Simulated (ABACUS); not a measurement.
LaC2:

```
CELL_PARAMETERS angstrom
-1.96700 1.96700 3.28600
1.96700 -1.96700 3.28600
1.96700 1.96700 -3.28600
ATOMIC_POSITIONS crystal
La 0.00000 0.00000 0.00000
C 0.59700 0.59700 0.00000
C 0.40300 0.40300 0.00000
```

A run of ABACUS 3.10.1 on this cell left the log below. Logs are shortened: lines on timing, memory, paths and dates and some standing lists are left out, and cuts for length are marked.

```text
ABACUS v3.10.1

               Atomic-orbital Based Ab-initio Computation at UStc

 ------------------------------------------------------------------------------------

 READING GENERAL INFORMATION
                           global_out_dir = OUT.LaC2/
                           global_in_card = INPUT
                               pseudo_dir = ./
[... 8 lines left out ...]

 READING ATOM TYPE 1
                               atom label = La
                      L=0, number of zeta = 1
                      L=1, number of zeta = 1
                      L=2, number of zeta = 1
             number of atom for this type = 1

 READING ATOM TYPE 2
                               atom label = C
                      L=0, number of zeta = 1
                      L=1, number of zeta = 1
                      L=2, number of zeta = 1
             number of atom for this type = 2

                        TOTAL ATOM NUMBER = 3
DIRECT COORDINATES
    atom                   x                   y                   z     mag                  vx                  vy                  vz
taud_La1            0.0000000000        0.0000000000        0.0000000000  0.0000        0.0000000000        0.0000000000        0.0000000000
taud_C1            0.5970000000        0.5970000000        0.0000000000  0.0000        0.0000000000        0.0000000000        0.0000000000
taud_C2            0.4030000000        0.4030000000        0.0000000000  0.0000        0.0000000000        0.0000000000        0.0000000000

                          Volume (Bohr^3) = 343.189
                             Volume (A^3) = 50.8552

 Lattice vectors: (Cartesian coordinate: in unit of a_0)
               -1.967              +1.967              +3.286
               +1.967              -1.967              +3.286
               +1.967              +1.967              -3.286
 Reciprocal vectors: (Cartesian coordinate: in unit of 2 pi/a_0)
                   +0           +0.254194           +0.152161
            +0.254194                  +0           +0.152161
            +0.254194           +0.254194                  +0
 The esolver type has been set to : ksdft_pw

[... 312 lines left out ...]
 E_KohnSham     -94.3445009568       -1283.6227879784
 E_KS(sigma->0) -94.3441332235       -1283.6177847112
 E_Harris       -94.3444288940       -1283.6218075142
 E_band         -1.8728773494        -25.4818036067
 E_one_elec     -1.9798385381        -26.9370852378
 E_Hartree      10.8952235736        148.2371215855
 E_xc           -25.2219449395       -343.1621658199
 E_Ewald        -78.0372055863       -1061.7506519717
 E_entropy(-TS) -0.0007354664        -0.0100065344
 E_descf        0.0000000000         0.0000000000
 E_exx          0.0000000000         0.0000000000
 E_Fermi        0.7818291302         10.6373310329
----------------------------------------------------------

 charge density convergence is achieved
 final etot is -1283.622788 eV
 EFERMI = 10.637331033 eV

 STATE ENERGY(eV) AND OCCUPATIONS    NSPIN == 1
 1/26 kpoint (Cartesian) = 0.0000 0.0000 0.0000 (6813 pws)
       1       -21.9270     0.00200000
       2       -5.45850     0.00200000
       3       -5.45850     0.00200000
       4       -5.32221     0.00200000
       5       -4.31809     0.00200000
       6        5.65532     0.00200000
       7        5.78682     0.00200000
       8        7.30767     0.00200000
       9        7.30767     0.00200000
      10        10.5764     0.00154346
      11        10.5764     0.00154346
      12        11.1768    4.11997e-08
      13        13.1290    4.55445e-25
      14        13.2676    2.84743e-26
[... 66 lines left out ...]
       1       -21.8503     0.00800000
       2       -6.87717     0.00800000
       3       -5.49414     0.00800000
       4       -5.41685     0.00800000
       5       -2.92354     0.00800000
       6        4.01399     0.00800000
       7        5.61975     0.00800000
       8        5.96825     0.00800000
       9        8.29139     0.00800000
      10        11.6782    7.28237e-12
      11        12.1195    1.06844e-15
      12        12.6145    5.36793e-20
      13        13.0075    2.06995e-23
      14        13.0193    1.63636e-23

[... levels at 20 further k points ...]

------------------------------------------------------------------------------------------
 TOTAL-FORCE (eV/Angstrom)
------------------------------------------------------------------------------------------
                       La1         0.0000000000         0.0000000000         0.0000000000
                        C1         0.0000000000         0.0000000000         1.2561900192
                        C2         0.0000000000         0.0000000000        -1.2561900192
------------------------------------------------------------------------------------------

----------------------------------------------------------------
 TOTAL-STRESS (KBAR)
----------------------------------------------------------------
         8.7293883863        -0.0000000000         0.0000000000
        -0.0000000000         8.7293883863        -0.0000000000
         0.0000000000         0.0000000000        46.9330801334
----------------------------------------------------------------
 TOTAL-PRESSURE: 21.463952 KBAR

 --------------------------------------------
 !FINAL_ETOT_IS -1283.6227879783507433 eV
 --------------------------------------------
```

Q: Write the input and the command behind it.

A: Single point with PBE, no spin polarisation. The files as run (others can give the same):

INPUT
```
INPUT_PARAMETERS
suffix              LaC2
calculation         scf
basis_type          pw
pseudo_dir          ./
symmetry            1
dft_functional      pbe
ecutwfc             111
pseudo_rcut         10
nspin               1
nbands              14
ks_solver           dav
smearing_method     fd
smearing_sigma      0.00367493
scf_thr             1e-08
scf_nmax            100
mixing_type         broyden
mixing_beta         0.7
cal_force           1
cal_stress          1
kpar                4
```

STRU
```
ATOMIC_SPECIES
La 138.9055 La.upf
C 12.0110 C.upf

LATTICE_CONSTANT
1.8897261246

LATTICE_VECTORS
-1.9670000000 1.9670000000 3.2860000000
1.9670000000 -1.9670000000 3.2860000000
1.9670000000 1.9670000000 -3.2860000000

ATOMIC_POSITIONS
Direct

La
0.0
1
0.0000000000 0.0000000000 0.0000000000 1 1 1

C
0.0
2
0.5970000000 0.5970000000 0.0000000000 1 1 1
0.4030000000 0.4030000000 0.0000000000 1 1 1
```

KPT
```
K_POINTS
0
Gamma
10 10 10 0 0 0
```

Potentials or basis: PseudoDojo NC SR 0.4.1 PBE standard, plane waves.
Command:
```console
$ OMP_NUM_THREADS=1 mpirun -np 4 abacus > log
```

Caveat: there are fewer bands than atomic start orbitals, so a level may be missed at k points of high symmetry; forces of over 1 eV/Å show positions far from the minimum, so gaps and moduli don't describe the material at rest.

Timing: the PBE single point behind this (3 atoms in its input) took 1.9 min of wall time on 4 MPI ranks of Intel Xeon Platinum 8488C (Sapphire Rapids). The host was shared with other jobs, which can slow a run.
